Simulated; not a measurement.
PtS: single point with PBEsol

The system is PtS.

```
CELL_PARAMETERS angstrom
3.49446 0.00000 0.00000
0.00000 3.49446 0.00000
0.00000 0.00000 6.11629
ATOMIC_POSITIONS crystal
Pt 0.00000 0.50000 0.00000
Pt 0.50000 0.00000 0.50000
S 0.00000 0.00000 0.25000
S 0.00000 0.00000 0.75000
```

The cell comes from a database or a generator and needn't be the stable form of this composition.

```json
{
  "Program": "unnamed code",
  "Task": "single point",
  "Functional": "PBEsol",
  "Potentials or basis": "all-electron LAPW, scalar-relativistic",
  "Cutoff": "306 eV (chosen from the basis error)",
  "Basis error allowed": "0.001 eV/atom",
  "k mesh": "8 × 8 × 5",
  "Occupations": "fermi-dirac, width 0.05 eV",
  "Spin": "no spin polarisation"
}
```

* Pressure: -3.0 GPa
* Band gap on the k mesh: 0.45 eV, direct

Stress tensor (GPa, compression positive):
```
-2.49  0.00  0.00
 0.00 -2.49  0.00
 0.00  0.00 -3.93
```

Levels at points of the mesh, in eV from the valence-band top:
```csv
k point,band 54,band 55,band 56,band 57,band 58,band 59
"(0.00, 0.00, 0.00)",-1.88,-1.80,-1.42,3.46,3.46,3.57
"(0.00, -0.50, 0.00)",-0.92,-0.43,-0.32,1.31,2.66,2.80
"(-0.50, -0.50, 0.00)",-1.87,0.00,0.00,0.45,1.25,4.26
```

It took 54 s on 2 threads of Intel(R) Xeon(R) Processor @ 2.50GHz (Skylake/Cascade Lake) (shared host), peak memory 0.72 GiB.

Caveat: spin-orbit coupling is left out, which moves the levels of the heavy elements; an odd mesh through Γ misses points on the zone boundary, where band edges often lie.
